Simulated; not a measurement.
Crystal: HgSe.

```
Hg Se
1.0
     0.00000    2.90461    2.90461
     2.90461    0.00000    2.90461
     2.90461    2.90461    0.00000
Hg Se
1 1
Direct
  0.00000 0.00000 0.00000
  0.50000 0.50000 0.50000
```

Measurements of this composition are mostly on another form, of space group No. 216.

- Program: an electronic-structure code
- Task: relaxation of cell and atoms
- Functional: LDA
- Potentials or basis: built-in PAW
- Cutoff: 420 eV (not typed: the program's choice for these potentials)
- k mesh: 8 × 8 × 8
- Occupations: fermi-dirac, width 0.05 eV
- Spin: no spin polarisation

At the start: volume 24.51 Å³/atom.

Q: How do energy, volume and symmetry change on relaxing?

A: It ends after 6 steps and the volume is 22.10 Å³/atom (-9.8 %); space group Fm-3m (No. 225, to 0.05 Å).

Step by step:
| step | energy change (eV) | largest force (eV/Å) | volume (Å³) |
| --- | --- | --- | --- |
| 1 | 0.0000 | 0.0000 | 49.01 |
| 2 | -0.0820 | 0.0000 | 42.19 |
| 3 | -0.1054 | 0.0000 | 44.67 |
| 4 | -0.1067 | 0.0000 | 44.24 |
| 5 | -0.1067 | 0.0000 | 44.20 |
| 6 | -0.1056 | 0.0000 | 44.20 |

Final structure:
```
CELL_PARAMETERS angstrom
0.00000 2.80631 2.80631
2.80631 0.00000 2.80631
2.80631 2.80631 0.00000
ATOMIC_POSITIONS crystal
Hg 0.00000 0.00000 0.00000
Se 0.50000 0.50000 0.50000
```

Caveat: the plane-wave basis is chosen anew once the cell has moved, so the energies of steps on either side of that aren't comparable; the PAW data sets come from PBE, with cores solved anew for the run's functional, which leaves a small shift of forces and pressure.

Time and hardware: the LDA cell relaxation behind this (2 atoms in its input) needed 6.9 s on 2 threads of Arm Neoverse V1, with a peak memory of 0.34 GiB. Command: `dft run input.yaml --threads 2 --pin off --max-ram 5632MiB --backend cpu --events-out ev --progress --plain --runs-dir out`. The host was shared, and the program was a development build.
